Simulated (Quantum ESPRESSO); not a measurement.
# BeB2 (P6/mmm) in Quantum ESPRESSO: reference runs

Reference runs on BeB2: the cell as given and a disturbed copy.

Everything below comes from runs of Quantum ESPRESSO 7.5. Logs are shortened: lines on timing, memory, paths and dates and some standing lists are left out, and cuts for length are marked.

## Step 1: The structure

Symmetry: P6/mmm, No. 191, hexagonal system. The conventional cell has a = 2.930 Å, b = 2.930 Å, c = 2.877 Å, α = 90.00°, β = 90.00°, γ = 120.00°. B (site symmetry -6m2) has 3 B at 1.69 Å as nearest neighbours. Be (site symmetry 6/mmm) has 12 B at 2.22 Å as nearest neighbours.

The cell comes from a database or a generator and needn't be the stable form of this composition.

## Step 2: Single point, PBE

Contents of pw.in:

```
&CONTROL
  calculation = 'scf'
  prefix = 'pwscf'
  outdir = './tmp'
  pseudo_dir = './pseudo'
  tprnfor = .true.
  tstress = .true.
  disk_io = 'low'
/
&SYSTEM
  ibrav = 0
  nat = 3
  ntyp = 2
  ecutwfc = 55
  ecutrho = 440
  nbnd = 10
  occupations = 'smearing'
  smearing = 'fd'
  degauss = 0.00367493
/
&ELECTRONS
  conv_thr = 6d-10
  electron_maxstep = 120
  mixing_beta = 0.5
/
ATOMIC_SPECIES
B     10.8100 b_pbe_v1.4.uspp.F.UPF
Be     9.0122 be_pbe_v1.4.uspp.F.UPF
CELL_PARAMETERS angstrom
   2.9296904481    0.0000000000    0.0000000000
  -1.4648452240    2.5371863533    0.0000000000
   0.0000000000    0.0000000000    2.8773350000
ATOMIC_POSITIONS crystal
B      0.6666666667    0.3333333333    0.5000000000
B      0.3333333333    0.6666666667    0.5000000000
Be     0.0000000000    0.0000000000    0.0000000000
K_POINTS automatic
10 10 9 0 0 0
```

Contents of pp_density.in:

```
&INPUTPP
  prefix = 'pwscf'
  outdir = './tmp'
  filplot = 'density.dat'
  plot_num = 0
/
&PLOT
  nfile = 1
  filepp(1) = 'density.dat'
  iflag = 3
  output_format = 6
  fileout = 'density.cube'
/
```

Contents of pp_potential.in:

```
&INPUTPP
  prefix = 'pwscf'
  outdir = './tmp'
  filplot = 'potential.dat'
  plot_num = 11
/
&PLOT
  nfile = 1
  filepp(1) = 'potential.dat'
  iflag = 3
  output_format = 6
  fileout = 'potential.cube'
/
```

Potentials or basis: SSSP 1.3 efficiency PBE.

Launch:

```
OMP_NUM_THREADS=1 pw.x -in pw.in > pw.out
OMP_NUM_THREADS=1 pp.x -in pp_density.in > pp_density.out
OMP_NUM_THREADS=1 pp.x -in pp_potential.in > pp_potential.out
```

pw.out:

```text
This program is part of the open-source Quantum ESPRESSO suite
     for quantum simulation of materials; please cite
[... 9 lines left out ...]
     --------------------
     sticks:   dense  smooth     PW     G-vecs:    dense   smooth      PW
     Sum         931     463    151                22519     7927    1377

     Using Slab Decomposition

     bravais-lattice index     =            0
     lattice parameter (alat)  =       5.5363  a.u.
     unit-cell volume          =     144.3315 (a.u.)^3
     number of atoms/cell      =            3
     number of atomic types    =            2
     number of electrons       =        10.00
     number of Kohn-Sham states=           10
     kinetic-energy cutoff     =      55.0000  Ry
     charge density cutoff     =     440.0000  Ry
     scf convergence threshold =      6.0E-10
     mixing beta               =       0.5000
     number of iterations used =            8  plain     mixing
     Exchange-correlation=  SLA  PW   PBX  PBC
                           (   1   4   3   4   0   0   0)

     celldm(1)=   5.536313  celldm(2)=   0.000000  celldm(3)=   0.000000
     celldm(4)=   0.000000  celldm(5)=   0.000000  celldm(6)=   0.000000

     crystal axes: (cart. coord. in units of alat)
               a(1) = (   1.000000   0.000000   0.000000 )
               a(2) = (  -0.500000   0.866025   0.000000 )
               a(3) = (   0.000000   0.000000   0.982129 )

     reciprocal axes: (cart. coord. in units 2 pi/alat)
               b(1) = (  1.000000  0.577350 -0.000000 )
               b(2) = (  0.000000  1.154701  0.000000 )
               b(3) = (  0.000000 -0.000000  1.018196 )

     PseudoPot. # 1 for B  read from file:
     b_pbe_v1.4.uspp.F.UPF
     Pseudo is Ultrasoft + core correction, Zval =  3.0
     Generated by new atomic code, or converted to UPF format
     Using radial grid of  781 points,  4 beta functions with:
                l(1) =   0
                l(2) =   0
                l(3) =   1
                l(4) =   1
     Q(r) pseudized with  8 coefficients,  rinner =    1.100   1.100   1.100

     PseudoPot. # 2 for Be read from file:
     be_pbe_v1.4.uspp.F.UPF
     Pseudo is Ultrasoft, Zval =  4.0
     Generated by new atomic code, or converted to UPF format
     Using radial grid of  769 points,  6 beta functions with:
                l(1) =   0
                l(2) =   0
                l(3) =   0
                l(4) =   1
                l(5) =   1
                l(6) =   2
     Q(r) pseudized with 10 coefficients,  rinner =    1.000   1.000   1.000
                                                       1.000   1.000

     atomic species   valence    mass     pseudopotential
     B                 3.00    10.81000     B ( 1.00)
     Be                4.00     9.01220     Be( 1.00)

     24 Sym. Ops., with inversion, found

   Cartesian axes

     site n.     atom                  positions (alat units)
         1        B      tau(   1) = (   0.5000000   0.2886751   0.4910647  )
         2        B      tau(   2) = (  -0.0000000   0.5773503   0.4910647  )
         3        Be     tau(   3) = (   0.0000000   0.0000000   0.0000000  )

     number of k points=    70  Fermi-Dirac smearing, width (Ry)=  0.0037
                       cart. coord. in units 2pi/alat
        k(    1) = (   0.0000000   0.0000000   0.0000000), wk =   0.0022222
        k(    2) = (   0.0000000   0.0000000   0.1131329), wk =   0.0044444
        k(    3) = (   0.0000000   0.0000000   0.2262657), wk =   0.0044444
        k(    4) = (   0.0000000   0.0000000   0.3393986), wk =   0.0044444
        k(    5) = (   0.0000000   0.0000000   0.4525315), wk =   0.0044444
        k(    6) = (   0.0000000   0.1154701   0.0000000), wk =   0.0133333
[... 62 lines left out ...]
        k(   69) = (   0.3000000   0.5196152   0.3393986), wk =   0.0266667
        k(   70) = (   0.3000000   0.5196152   0.4525315), wk =   0.0266667

     Dense  grid:    22519 G-vectors     FFT dimensions: (  40,  40,  40)

     Smooth grid:     7927 G-vectors     FFT dimensions: (  27,  27,  25)

     Initial potential from superposition of free atoms

     starting charge       9.9993, renormalised to      10.0000
     Starting wfcs are   13 randomized atomic wfcs

     Self-consistent Calculation

     iteration #  1     ecut=    55.00 Ry     beta= 0.50
     Davidson diagonalization with overlap
     ethr =  1.00E-02,  avg # of iterations =  2.7

     total energy              =     -40.98057758 Ry
     estimated scf accuracy    <       0.19670934 Ry

     iteration #  2     ecut=    55.00 Ry     beta= 0.50
     Davidson diagonalization with overlap
     ethr =  1.97E-03,  avg # of iterations =  1.8
[... 43 lines left out ...]
     total energy              =     -41.00785911 Ry
     estimated scf accuracy    <          1.4E-09 Ry

     iteration #  9     ecut=    55.00 Ry     beta= 0.50
     Davidson diagonalization with overlap
     ethr =  1.41E-11,  avg # of iterations =  1.6

     End of self-consistent calculation

          k = 0.0000 0.0000 0.0000 (  1033 PWs)   bands (ev):

   -91.2313  -4.7264   7.4773   9.6121   9.6121  13.4369  13.4369  15.1699
    19.1801  22.1801

          k = 0.0000 0.0000 0.1131 (  1009 PWs)   bands (ev):

   -91.2312  -4.5653   6.3936   9.6989   9.6989  13.6441  13.6441  16.6118
    19.0429  22.3018
[... 108 lines left out ...]
   -91.2307  -0.5614   2.7569   5.4097   7.2175   9.8664  15.0288  16.3816
    18.7627  23.7623

          k = 0.0000 0.4619 0.4525 (   984 PWs)   bands (ev):

   -91.2307   0.1583   3.2789   3.9897   7.6535   8.7356  15.3079  15.4289
    18.0273  25.1411

          k = 0.0000-0.5774 0.0000 (   990 PWs)   bands (ev):

   -91.2309  -0.6684   0.0774   5.9274  12.1410  13.6138  13.7489  17.1051
    19.1541  20.8201

          k = 0.0000-0.5774 0.1131 (   994 PWs)   bands (ev):

   -91.2308  -0.4871   0.2008   6.0716  10.7433  12.2240  14.2223  18.6981
    19.8921  20.3368

          k = 0.0000-0.5774 0.2263 (   994 PWs)   bands (ev):

   -91.2308   0.0518   0.5479   6.4744   8.4115  10.3094  14.5664  18.0159
    19.6916  21.5119

          k = 0.0000-0.5774 0.3394 (   990 PWs)   bands (ev):

   -91.2307   0.9242   1.0277   6.2059   7.0243   8.6369  14.9810  16.2269
    18.7030  24.1355

          k = 0.0000-0.5774 0.4525 (   982 PWs)   bands (ev):

   -91.2306   1.4211   1.9791   4.4621   7.4668   7.6200  15.1143  15.3570
    17.9941  25.4653

          k = 0.1000 0.1732 0.0000 (   991 PWs)   bands (ev):

   -91.2312  -4.1945   7.1113   7.5907   8.1266  14.1764  15.5196  16.1102
    20.0593  20.5594

          k = 0.1000 0.1732 0.1131 (   999 PWs)   bands (ev):
[... 186 lines left out ...]
   -91.2306   1.3106   2.8791   3.0363   7.1389   8.6115  12.7491  19.2581
    21.9091  23.3490

          k = 0.3000 0.5196 0.4525 (   989 PWs)   bands (ev):

   -91.2306   1.9865   3.5526   3.7463   5.5026   7.0616  11.9231  19.2787
    22.6194  23.3495

     the Fermi energy is     9.7696 ev

!    total energy              =     -41.00785911 Ry
     estimated scf accuracy    <          3.5E-10 Ry
     smearing contrib. (-TS)   =      -0.00036775 Ry
     internal energy E=F+TS    =     -41.00749135 Ry

     The total energy is F=E-TS. E is the sum of the following terms:
     one-electron contribution =      -8.68708640 Ry
     hartree contribution      =       4.98500397 Ry
     xc contribution           =     -11.09142061 Ry
     ewald contribution        =     -26.21398831 Ry

     convergence has been achieved in   9 iterations

     Forces acting on atoms (cartesian axes, Ry/au):

     atom    1 type  1   force =     0.00000000   -0.00000000    0.00000000
     atom    2 type  1   force =    -0.00000000   -0.00000000   -0.00000000
     atom    3 type  2   force =    -0.00000000   -0.00000000   -0.00000000

     Total force =     0.000000     Total SCF correction =     0.000000

     Computing stress (Cartesian axis) and pressure

          total   stress  (Ry/bohr**3)                   (kbar)     P=       -5.67
  -0.00003519   0.00000000   0.00000000           -5.18        0.00        0.00
   0.00000000  -0.00003519  -0.00000000            0.00       -5.18       -0.00
   0.00000000   0.00000000  -0.00004532            0.00        0.00       -6.67

=------------------------------------------------------------------------------=
   JOB DONE.
=------------------------------------------------------------------------------=
```

pp_density.out:

```text
This program is part of the open-source Quantum ESPRESSO suite
     for quantum simulation of materials; please cite
         "P. Giannozzi et al., J. Phys.:Condens. Matter 21 395502 (2009);
         "P. Giannozzi et al., J. Phys.:Condens. Matter 29 465901 (2017);
         "P. Giannozzi et al., J. Chem. Phys. 152 154105 (2020);
     in publications or presentations arising from this work. More details at

     IMPORTANT: XC functional enforced from input :
     Exchange-correlation= PBE
                           (   1   4   3   4   0   0   0)
     Any further DFT definition will be discarded
     Please, verify this is what you really want

     G-vector sticks info
     --------------------
     sticks:   dense  smooth     PW     G-vecs:    dense   smooth      PW
     Sum         931     463    151                22519     7927    1377

     Using Slab Decomposition

     Calling punch_plot, plot_num =   0
     Writing data to file  density.dat
     Reading data from file  density.dat

     Writing data to be plotted to file density.cube
     Plot Type: 3D                     Output format: Gaussian cube

=------------------------------------------------------------------------------=
   JOB DONE.
=------------------------------------------------------------------------------=
```

Wall time 13 s (1 thread of Arm Neoverse V1, shared host); peak memory 0.1 GiB.

What came out:

- Free energy: -557.9403 eV
- Pressure: -0.6 GPa
- Band gap on the k mesh: none (metal or under the smearing width)

## Step 3: Single point, PBE (atoms moved at random, drawn with an rms of 0.05 Å)

Edit pw.in of step 2 so:

```diff
@@ -7,3 +7,3 @@
   tstress = .true.
-  disk_io = 'low'
+  disk_io = 'nowf'
 /
@@ -33,5 +33,5 @@
 ATOMIC_POSITIONS crystal
-B      0.6666666667    0.3333333333    0.5000000000
-B      0.3333333333    0.6666666667    0.5000000000
-Be     0.0000000000    0.0000000000    0.0000000000
+B      0.6532010000    0.3109270000    0.4861170000
+B      0.3225140000    0.6747240000    0.4986390000
+Be    -0.0028680000   -0.0219690000    0.0118720000
 K_POINTS automatic
```

Potentials or basis: SSSP 1.3 efficiency PBE.

Launch:

```
OMP_NUM_THREADS=1 pw.x -in pw.in > pw.out
```

It took 60 s on 1 thread of Arm Neoverse V1, shared host; peak memory 0.16 GiB.

Results (log left out):

```
Free energy            : -557.8740 eV
Pressure               : 0.7 GPa
Largest force          : 1.549 eV/Å
Band gap on the k mesh : none (metal or under the smearing width)
```

Forces on the atoms (eV/Å):
```
B   -0.350  1.363  0.304
B    0.489 -1.450 -0.244
Be  -0.138  0.086 -0.060
```

Stress tensor (GPa, compression positive):
```
-5.68  2.08  0.53
 2.08  7.41 -0.54
 0.53 -0.54  0.37
```

Levels at points of the mesh, in eV from the Fermi level:
| k point | band 2 | band 3 | band 4 | band 5 | band 6 | band 7 | band 8 | band 9 |
| --- | --- | --- | --- | --- | --- | --- | --- | --- |
| (0.00, 0.00, 0.00) | -14.54 | -2.33 | -0.82 | 0.43 | 3.13 | 4.14 | 5.30 | 9.30 |
| (0.00, -0.50, 0.00) | -10.37 | -9.94 | -3.74 | 2.65 | 3.33 | 3.97 | 7.33 | 8.98 |
| (0.50, -0.50, 0.00) | -10.58 | -9.56 | -4.04 | 1.97 | 3.85 | 4.27 | 7.32 | 9.44 |
| (-0.50, 0.00, 0.00) | -10.51 | -9.72 | -3.86 | 2.25 | 3.80 | 3.84 | 7.30 | 9.29 |
